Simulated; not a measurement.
Crystal: InP.

```xyz
4
Lattice="4.1681 0.0000 0.0000 -2.0841 3.6097 0.0000 0.0000 0.0000 6.8400" Properties=species:S:1:pos:R:3 pbc="T T T"
In    0.0000    2.4065    0.0013
In    2.0841    1.2032    3.4213
P     0.0000    2.4065    2.5637
P     2.0841    1.2032    5.9837
```

Measurements of this composition are mostly on another form, of space group No. 216.

Base run:

```yaml
Program: an electronic-structure code
Functional: PBEsol
Potentials_or_basis: built-in PAW
Cutoff: "420 eV (not typed: the program's choice for these potentials)"
k_mesh: 7 × 7 × 4
Occupations: fermi-dirac, width 0.05 eV
Spin: no spin polarisation
```

Its results: band gap on the k mesh 0.56 eV, direct; pressure -0.9 GPa.

Q: After a change of settings the same cell gave: band gap on the k mesh 1.11 eV, direct; pressure 0.1 GPa. Which change was it?
A. functional from PBEsol to r2SCAN; cutoff from 420 eV (not typed: the program's choice for these potentials) to 500 eV (not typed: the program's choice for these potentials)
B. functional from PBEsol to BLYP
C. functional from PBEsol to revPBE
D. functional from PBEsol to LDA

A: A.

r2SCAN gives the wider gap, since meta-GGAs in the generalised Kohn-Sham scheme recover part of the derivative discontinuity.

Caveats: spin-orbit coupling is left out, which moves the levels of the heavy elements; the PAW data sets come from PBE, with cores solved anew for the run's functional, which leaves a small shift of forces and pressure.

Runs at the PBE level aren't shown here.

Wall-clock times with 4 atoms in the input: BLYP band structure, 11 s; revPBE band structure, 13 s; LDA band structure, 14 s; PBEsol band structure, 15 s; r2SCAN band structure, 19 s. They ran on 2 threads of Intel Xeon at 2.7 GHz. Launch command: `dft run input.yaml --threads 2 --pin off --max-ram 5632MiB --backend cpu --events-out ev --progress --plain --runs-dir out`. Each time covers all that its run computed. The hosts were shared, and the program was a development build.
